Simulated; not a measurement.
## Polymorphs of Ti₃Al

These are results of DFT PBE, scalar-relativistic, plane waves, PAW, not measurements. Settings: cutoff 420 eV, Γ-centred meshes spaced at most about 0.3 Å⁻¹, and about 0.25 Å⁻¹ or finer for metals (2π included), Gaussian smearing. Spin is collinear in cells that carry moments; the others ran without spin or lost their moments.

Energies over the elements count from the elements' standard structures at the same level, with no fitted energy shifts.

All energies are static (0 K, no zero-point motion). Larger cells and other orderings weren't all tried, so the list isn't exhaustive. The k mesh leaves some 4 meV/atom of noise in the energy of each metallic cell. Another magnetic order may lie lower.

Invented guesses and database cells were relaxed alike, and ends that match in structure, energy and magnetic state were merged. ΔE counts from the first row. Coordination counts all near atoms (those within 1.25 times the shortest distance at each site; a plus sign parts nearer from farther groups). The ends were matched against large subsets of the Crystallography Open Database and the Materials Project, so a missing match doesn't prove that a structure is unreported.

```
#                           reached from               type and space group  atoms  Å³/atom    coordination  ΔE (meV/atom)  gap on mesh (eV)           moments       in databases                               checks
1             a cell as deposited in COD  Ni3Sn (D0_19), P6_3/mmc (No. 194)      8     16.7    Ti 12, Al 12              0              0.00              none                COD                                    -
2                            random cell      Cu3Au (L1_2), Pm-3m (No. 221)      4     16.6    Ti 12, Al 12             18              0.00              none           no match  no imaginary mode on a 2×2×2 q mesh
3  AlF3 type (R-3c), changed on relaxing               A15, Pm-3n (No. 223)      8     16.8  Ti 2+12, Al 12             62              0.00              none           no match                                    -
4               a Materials Project cell       BiF3 (D0_3), Fm-3m (No. 225)      4     16.9  Ti 8+6, Al 8+6            121              0.00  parallel, 0.5 μB  Materials Project                                    -
5               a Materials Project cell       BiF3 (D0_3), Fm-3m (No. 225)      4     16.7  Ti 8+6, Al 8+6            144              0.00              none  Materials Project                                    -
6               a Materials Project cell                    P-6m2 (No. 187)      4     17.2    Ti 12, Al 12            151              0.00              none  Materials Project                                    -
7                            random cell                    P-62m (No. 189)      4     21.7      Ti 8, Al 6            957              0.00              none           no match                                    -
```

The lowest: Space group P6_3/mmc (No. 194), hexagonal, a = 5.755 Å, c = 4.654 Å. Ti has 8 Ti at 2.82–2.93 Å and 4 Al at 2.84–2.88 Å; around Al lie 12 Ti at 2.84–2.88 Å. Its energy over the elements is −0.28 eV/atom. It is a structure that the Crystallography Open Database (COD) lists.

```
Ti Al
1.0
     5.75531    0.00000    0.00000
    -2.87765    4.98424    0.00000
     0.00000    0.00000    4.65433
Ti Al
6 2
Direct
  0.83024 0.16976 0.25000
  0.66049 0.83024 0.75000
  0.83024 0.66049 0.25000
  0.16976 0.83024 0.75000
  0.33951 0.16976 0.25000
  0.16976 0.33951 0.75000
  0.33333 0.66667 0.25000
  0.66667 0.33333 0.75000
```

The second: Space group Pm-3m (No. 221), cubic, a = 4.051 Å. Ti has 4 Al at 2.86 Å and 8 Ti at 2.86 Å; Al is surrounded by 12 Ti at 2.86 Å. Counting all near atoms, the first and the second both have Ti 12, Al 12. Shaken at random and relaxed again, row 2 came back. Shaken at random and relaxed again, row 6 came back. Cells without such a test can be saddle points.

```yaml
crystal:
  lattice:
    - [4.05104, 0.00000, 0.00000]
    - [0.00000, 4.05104, 0.00000]
    - [0.00000, 0.00000, 4.05104]
  atoms:
    - { symbol: Ti, position: [0.00000, 0.50000, 0.00000] }
    - { symbol: Ti, position: [0.00000, 0.00000, 0.50000] }
    - { symbol: Ti, position: [0.50000, 0.00000, 0.00000] }
    - { symbol: Al, position: [0.50000, 0.50000, 0.50000] }
```

Some candidate types were left out of the draw beforehand, so a known form may be missing.
